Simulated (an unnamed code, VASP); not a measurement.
# Cross-check of Zn35CuHO36 (Cu-H pair in ZnO) between VASP and the unnamed code, part 2 of 2

Aim: how closely do two programs agree when they are given the same cell, functional and k mesh? Of the first pair: The structure shown is the start of the unnamed-code relaxation below; VASP solves that cell, so the two are compared at the walk's first step.

VASP 6.6.1 and the unnamed code.

So far: Starting point; the unnamed code: relaxation, LDA.

## Step 3: VASP: single point, LDA, start cell, pair 1

Level of this step: LDA, no spin polarisation; plane waves and PAW (Zn, O, Cu, H) (VASP).

The same cell, functional (in two slightly different forms), mesh and smearing now go to VASP, with its own data sets.

Lines of VASP's logs that name or quote its potential files are left out.

INCAR

```
SYSTEM = Zn35CuHO36
PREC = Accurate
ENCUT = 520
EDIFF = 1E-06
NELM = 120
ISMEAR = -1
SIGMA = 0.01
LREAL = Auto
ALGO = Normal
GGA = PW92
NBANDS = 376
LASPH = .TRUE.
LORBIT = 11
LWAVE = .FALSE.
LCHARG = .FALSE.
ISIF = 2
ISYM = 0
GGA_COMPAT = .FALSE.
EFERMI = MIDGAP
NCORE = 2
```

POSCAR

```
Zn35CuHO36
1.0
    9.5603125424      0.0000000000      0.0000000000
   -4.7801562712      8.2794735298      0.0000000000
    0.0000000000      0.0000000000     10.3072022868
Zn O Cu H
35 36 1 1
Direct
    0.1108370071      0.2210432817      0.2518399201
    0.2217737642      0.1088622358      0.9998417611
    0.1123657633      0.2222399762      0.7517305651
    0.2220021100      0.1130650393      0.5004338575
    0.1098830239      0.5565602672      0.2509050398
    0.2217352699      0.4456773715      0.0014896380
    0.1125906310      0.5552752821      0.7489644411
    0.2227635743      0.4436621467      0.4985524546
    0.1104601415      0.8865516598      0.2502711141
    0.2215988005      0.7793552304      0.0008380548
    0.1104090886      0.8888664205      0.7483403144
    0.2219470766      0.7765533614      0.4985285878
    0.4446670976      0.2235229080      0.2485854967
    0.5570472723      0.1102394973      0.9998917262
    0.4436587980      0.2225100417      0.7518946252
    0.5555320121      0.1119425042      0.5019474593
    0.4459742347      0.5565111095      0.2516630534
    0.5575977755      0.4459561332      0.9992406281
    0.4453219820      0.5575740998      0.7491129780
    0.4443685787      0.8897542789      0.2519208344
    0.5539160021      0.7768440803      0.0015928668
    0.4437862135      0.8876617545      0.7485008817
    0.5543194397      0.7767214880      0.4985549771
    0.7780773200      0.2218723199      0.2520405565
    0.8911494291      0.1127082533      0.0007012572
    0.7784961093      0.2244023117      0.7509329675
    0.8874976177      0.1121219842      0.5000679968
    0.7759398488      0.5559714616      0.2504006352
    0.8907663508      0.4441232872      0.0005253608
    0.7773703394      0.5534089799      0.7495310352
    0.8912673290      0.4459197782      0.5003828252
    0.7753932719      0.8877283046      0.2498626619
    0.8909118219      0.7782733983      0.9992252990
    0.7789221015      0.8876583727      0.7498191832
    0.8909019549      0.7777771107      0.5006984297
    0.2198257556      0.1096576970      0.1893904811
    0.1102874233      0.2237724408      0.4392085140
    0.2236429973      0.1129157544      0.6881363927
    0.1134320155      0.2236354755      0.9398173947
    0.2205701811      0.4450908608      0.1897060857
    0.1099803789      0.5543347634      0.4377299363
    0.2207898555      0.4446890236      0.6880497542
    0.1128032329      0.5571569235      0.9381387627
    0.2206702768      0.7785136309      0.1898276511
    0.1117825182      0.8876249164      0.4382051380
    0.2237802242      0.7797184177      0.6903520278
    0.1101391918      0.8887933482      0.9410723424
    0.5570927214      0.1127644163      0.1880813965
    0.4300189953      0.1914510620      0.4316234295
    0.5557227696      0.1105203123      0.6911651486
    0.4422088138      0.2204671581      0.9397701462
    0.5552898559      0.4459968362      0.1904629351
    0.4441436198      0.5568206702      0.4407413257
    0.5556027367      0.4431607863      0.6908477007
    0.4451016343      0.5556884726      0.9374748580
    0.5547324606      0.7760346086      0.1879906832
    0.4433637746      0.8898600827      0.4403559641
    0.5542374037      0.7754976179      0.6899524044
    0.4467414336      0.8906798208      0.9394098156
    0.8881380321      0.1114108278      0.1910679489
    0.7793374833      0.2236493653      0.4379785973
    0.8903510962      0.1109128493      0.6906147567
    0.7769199749      0.2210446103      0.9410089887
    0.8898450900      0.4468191107      0.1890492634
    0.7791673969      0.5559993620      0.4409032513
    0.8870266431      0.4428166823      0.6882797875
    0.7797235529      0.5554083824      0.9398259324
    0.8906373616      0.7773046169      0.1888528959
    0.7787290695      0.8910554486      0.4384839721
    0.8888027394      0.7789073758      0.6909386080
    0.7776053225      0.8875571585      0.9377804695
    0.5828039933      0.4953070972      0.5132641092
    0.4878669677      0.3075783733      0.4619727902
```

KPOINTS

```
Points of the shifted mesh
1
Reciprocal
 0.2500000000  0.2500000000  0.2500000000 1
```

The projector-augmented-wave data sets are Zn, O, Cu and H (LDA family, release 64).

Launch:

```
mpirun -np 8 vasp_std
```

Numbers of over 12 decimals in the logs are rounded to 6 here.

The program printed:

```text
[banner, memory and clock lines left out]
running    8 mpi-ranks, on    1 nodes
[...]
|                                                                             |
|               ----> ADVICE to this user running VASP <----                  |
|                                                                             |
|     You enforced a specific xc type in the INCAR file but a different       |
|     [... a line on the potential file left out ...]
|     I HOPE YOU KNOW WHAT YOU ARE DOING!                                     |
|                                                                             |

 LDA part: xc-table for (Slater(with rela. corr.)+PW92), standard interpolation
 POSCAR, INCAR and KPOINTS ok, starting setup
[...]
entering main loop
       N       E                     dE             d eps       ncg     rms          rms(c)
DAV:   1     0.997106940605E+04    0.99711E+04   -0.27232E+05   752   0.257E+03
DAV:   2     0.212323539737E+04   -0.78478E+04   -0.75251E+04   752   0.732E+02
DAV:   3    -0.877417751788E+02   -0.22110E+04   -0.20913E+04   752   0.304E+02
DAV:   4    -0.422737618415E+03   -0.33500E+03   -0.32688E+03   848   0.122E+02
[...]
DAV:  21    -0.385413124122E+03    0.14060E-05   -0.41294E-06   560   0.100E-02    0.127E-02
DAV:  22    -0.385413122485E+03    0.16375E-05   -0.12415E-06   448   0.152E-02    0.726E-03
DAV:  23    -0.385413122370E+03    0.11502E-06   -0.51055E-06   704   0.829E-03
   1 F= -.38541312E+03 E0= -.38541312E+03  d E =-.872042E-20
```

From OUTCAR (step 3):

```text
  FREE ENERGIE OF THE ION-ELECTRON SYSTEM (eV)
  ---------------------------------------------------
  free  energy   TOTEN  =      -385.4131223696 eV

  energy  without entropy=     -385.4131223696  energy(sigma->0) =     -385.41312237

[... 1 further part left out ...]
```

This run has no spin polarisation, so a moment on Cu, if there is one, isn't seen.

## Step 4: Differences

Known differences besides the potentials themselves: the data sets hold 656 valence electrons in the unnamed code (on its default PAW (the set named soft_2) files) and 648 in VASP; the cutoff is 420 eV in the unnamed code and 520 eV in VASP (PREC = Accurate, projectors in real space); VASP's log shows a relativistic correction to its local exchange, the unnamed code's none. Total energies have different zeros and are not compared.

Forces on 8 of the 73 atoms, those with the largest forces and the largest differences (eV/Å; atoms numbered as in POSCAR):

```
atom         unnamed x, y, z            VASP x, y, z
 Zn4   -1.264, -0.825, 0.370   -1.294, -0.847, 0.377
Zn13  -0.056, -0.049, -1.385  -0.058, -0.051, -1.411
Zn16    1.553, -0.640, 0.623    1.597, -0.652, 0.642
 O53  -0.974, -0.003, -0.685  -0.992, -0.021, -0.711
 O54   -0.147, -0.262, 0.917   -0.154, -0.280, 0.914
 O65    1.210, 0.240, -0.797    1.247, 0.232, -0.833
Cu72    -0.145, 0.698, 0.453    -0.161, 0.677, 0.469
 H73     0.012, 0.507, 0.170     0.012, 0.607, 0.203
```

The forces differ by 13 meV/Å r.m.s., which is 4.1 % of the r.m.s. force of 0.308 eV/Å (both taken over all components).

## Step 5: unnamed code: relaxation, LDA

This run makes the geometry at which the two programs are then compared.

The structure compared here is the end of the unnamed-code relaxation.

This is the run of step 2 again, met here at its other cell.

## Step 6: VASP: single point, LDA, relaxed atoms in a fixed cell, pair 2

The same cell, functional (in two slightly different forms), mesh and smearing now go to VASP, with its own data sets.

INCAR is that of step 3.

POSCAR

```
Zn35CuHO36
1.0
    9.5603125400      0.0000000000      0.0000000000
   -4.7801562700      8.2794735300      0.0000000000
    0.0000000000      0.0000000000     10.3072022900
Zn O Cu H
35 36 1 1
Direct
    0.1100097599      0.2220962754      0.2499843415
    0.2195324368      0.1097928763      0.9986827610
    0.1093677270      0.2235962009      0.7503554706
    0.2111739936      0.1050093423      0.5022700158
    0.1105849358      0.5540716143      0.2513943840
    0.2207653315      0.4439091429      0.0023958066
    0.1094775432      0.5565451702      0.7499299983
    0.2294329955      0.4456632559      0.4999100740
    0.1089640228      0.8861505986      0.2492228603
    0.2219427582      0.7766817667      0.0007190760
    0.1114931305      0.8892284185      0.7507467472
    0.2226964669      0.7747022455      0.4995591005
    0.4420060719      0.2185177387      0.2364840532
    0.5556486229      0.1094428667      0.9987659814
    0.4413267120      0.2207070244      0.7509554389
    0.5588330347      0.1047128363      0.5014703065
    0.4456821125      0.5526390583      0.2543411660
    0.5540352363      0.4445464147      0.9954321531
    0.4374191860      0.5600366865      0.7534093970
    0.4436052821      0.8854110589      0.2505454752
    0.5556152997      0.7779571624      0.0020895076
    0.4432582959      0.8897898546      0.7502759580
    0.5561538671      0.7716937293      0.4993537066
    0.7773752226      0.2225041927      0.2492488449
    0.8880793348      0.1107363718      0.0001583917
    0.7769117487      0.2236147581      0.7496853984
    0.8889400063      0.1133450227      0.5000359527
    0.7756352129      0.5548649110      0.2430101309
    0.8891939229      0.4438544658      0.9994271047
    0.7787077472      0.5574806385      0.7518166819
    0.8898332767      0.4456121714      0.4997009712
    0.7774050329      0.8888552440      0.2502142620
    0.8886672453      0.7787922009      0.9986417601
    0.7763183347      0.8899608388      0.7496971155
    0.8923658988      0.7826056818      0.5000279343
    0.2178212165      0.1081326524      0.1878940876
    0.1106488496      0.2223795094      0.4391819950
    0.2201215314      0.1113598170      0.6895191642
    0.1100574009      0.2223786515      0.9392303480
    0.2228780013      0.4440291572      0.1907602425
    0.1126264041      0.5530665424      0.4401426183
    0.2185158747      0.4444244172      0.6891687540
    0.1109116377      0.5553300786      0.9389718339
    0.2216448904      0.7763825868      0.1897112583
    0.1132044683      0.8876618051      0.4383723064
    0.2218010281      0.7785372874      0.6887882947
    0.1110996317      0.8878515560      0.9391674280
    0.5553790881      0.1073686473      0.1882199727
    0.4325911715      0.2016710969      0.4301673690
    0.5540308716      0.1123137557      0.6888775259
    0.4426567523      0.2195791930      0.9406868905
    0.5535119157      0.4413143875      0.1854237776
    0.4487144643      0.5511277215      0.4409683503
    0.5474534474      0.4453263902      0.7067384148
    0.4420761729      0.5566631870      0.9420274829
    0.5552714569      0.7752538112      0.1905510388
    0.4452692623      0.8856381783      0.4396451688
    0.5546756800      0.7801280029      0.6891560108
    0.4436409468      0.8876645042      0.9390995846
    0.8880586853      0.1109644471      0.1891029254
    0.7772316272      0.2234446498      0.4385674363
    0.8874669926      0.1121552939      0.6890041722
    0.7772841797      0.2218853741      0.9384646566
    0.8893905849      0.4435893726      0.1879758178
    0.7934903331      0.5652929318      0.4284781004
    0.8878776141      0.4453182430      0.6892406658
    0.7784861930      0.5558800950      0.9404639537
    0.8883919743      0.7789830806      0.1870414589
    0.7795970837      0.8919505816      0.4392299996
    0.8901890331      0.7810233583      0.6901455242
    0.7767521997      0.8891199278      0.9387548950
    0.6221672118      0.5110617215      0.5394500813
    0.4887205482      0.3181519170      0.4580132385
```

KPOINTS is that of step 3.

Launch:

```
mpirun -np 8 vasp_std
```

The program printed:

```text
[banner, memory and clock lines left out]
running    8 mpi-ranks, on    1 nodes
[...]
[... a notice as in an earlier step ...]

 LDA part: xc-table for (Slater(with rela. corr.)+PW92), standard interpolation
 POSCAR, INCAR and KPOINTS ok, starting setup
[...]
entering main loop
       N       E                     dE             d eps       ncg     rms          rms(c)
DAV:   1     0.997455916618E+04    0.99746E+04   -0.27209E+05   752   0.257E+03
DAV:   2     0.211805566164E+04   -0.78565E+04   -0.75332E+04   752   0.730E+02
DAV:   3    -0.906773073401E+02   -0.22087E+04   -0.20901E+04   752   0.304E+02
DAV:   4    -0.423422511557E+03   -0.33275E+03   -0.32481E+03   856   0.122E+02
[...]
DAV:  19    -0.386105835310E+03    0.55774E-05   -0.55879E-05   992   0.393E-02    0.172E-02
DAV:  20    -0.386105835410E+03   -0.10000E-06   -0.14322E-05  1016   0.263E-02    0.123E-02
DAV:  21    -0.386105834731E+03    0.67856E-06   -0.43336E-06   592   0.169E-02
   1 F= -.38610583E+03 E0= -.38610583E+03  d E =0.000000E+00
```

Parts of OUTCAR (step 6):

```text
  FREE ENERGIE OF THE ION-ELECTRON SYSTEM (eV)
  ---------------------------------------------------
  free  energy   TOTEN  =      -386.1058347314 eV

  energy  without entropy=     -386.1058347314  energy(sigma->0) =     -386.10583473

[... 1 part as in an earlier step ...]
```

The run ends at a pressure of 2.06 GPa, with forces up to 0.13 eV/Å.

## Step 7: Differences

What differs besides the data sets and the points named for the pairs above, as far as they apply: the data sets hold 656 valence electrons in the unnamed code (on its default PAW (the set named soft_2) files) and 648 in VASP. Total energies have different zeros and are not compared.

Both answers:

| quantity | unnamed code | VASP | difference |
| --- | --- | --- | --- |
| gap on the k mesh (eV) | 1.334 | 1.361 | -0.028 |

The largest component of a force difference here is 120 meV/Å. A gap on the mesh is an upper bound, since the band edges may lie between its points.

## Step 8: Outcome

```yaml
r_m_s_force_difference_single_point_lda_start_cell_pair_1: 4.1 % of the r.m.s. force
r_m_s_force_difference_single_point_lda_relaxed_atoms_in_a_fixed_cell_pair_2: 13 meV/Å
```

What this shows: The r.m.s. force difference is 4.1 % of the r.m.s. force (single point, LDA, start cell, pair 1), beyond the 3 % picked in this series as the mark of a large difference. The data sets hold unlike numbers of valence electrons (656 in the unnamed code and 648 in VASP), so part of the differences may come from the potentials. What causes the difference of the single point, LDA, start cell, pair 1 pair stays open here. What causes the difference of the single point, LDA, relaxed atoms in a fixed cell, pair 2 pair stays open here. How closely two codes agree says nothing of how well the functional describes the real material.

[Lines on the potential files, build, host, timing and source positions are cut from VASP's logs without a mark.]

[Logs are printed without paths, hosts, clocks, repeated set-up lines and the standing remarks that a program may print on its own settings, such as how far it seeks lower states.]

[Hosts, paths, dates, database ids (printed as entryN), source tags and the programs' standing remarks are cut or masked in the printed files.]

[VASP runs that did not converge can be left out without a line of their own.]
